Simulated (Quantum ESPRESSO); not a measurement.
Runs of Quantum ESPRESSO 7.5 on CaH2O2 (Portlandite). It takes space group P-3m1 (No. 164, trigonal). Conventional cell: a = 3.589 Å, b = 3.589 Å, c = 4.911 Å, α = 90.00°, β = 90.00°, γ = 120.00°. Around Ca (site symmetry -3m) lie 6 O at 2.37 Å. O (site symmetry 3m) has 1 H at 0.95 Å as nearest neighbours. H (site symmetry 3m) has 1 O at 0.95 Å as nearest neighbours. 

```tsv
level	potentials or basis	k mesh	form of the LDA correlation	mesh quality	pressure (GPa)	largest force (eV/Å)
LDA	GBRV 1.5 LDA	10 × 10 × 6, shifted	PZ81	not flagged	-1.4	1.98
LDA	GBRV 1.5 LDA	4 × 4 × 4, shifted	PZ81	coarse	-1.4	1.98
LDA	GBRV 1.5 LDA	6 × 6 × 4, shifted	PZ81	not flagged	-1.4	1.98
LDA	GBRV 1.5 LDA	8 × 8 × 6, shifted	PZ81	not flagged	-1.4	1.98
WC	GBRV 1.5 PBE	6 × 6 × 4, shifted	-	not flagged	(a)	1.71
```

Alike in all rows: task dielectric tensor; no spin polarisation; cell as given; cutoff (eV) 612; smearing fermi-dirac 0.05 eV.

Problem. Estimate the missing entries.

Solution. (a) 1.5.

Caveats: some runs use coarse meshes; forces of over 1 eV/Å show positions far from the minimum, so gaps and moduli don't describe the material at rest (some runs); the potentials were made for another functional, which shifts forces and pressure (some runs).

Time and hardware: 5 timed runs behind this (inputs of 5 atoms) took 3.5 to 16 min of wall time each (median 5.9 min), on one thread of Intel Xeon at 2.5 GHz (Skylake/Cascade Lake). The hosts were shared, so the times are rough.
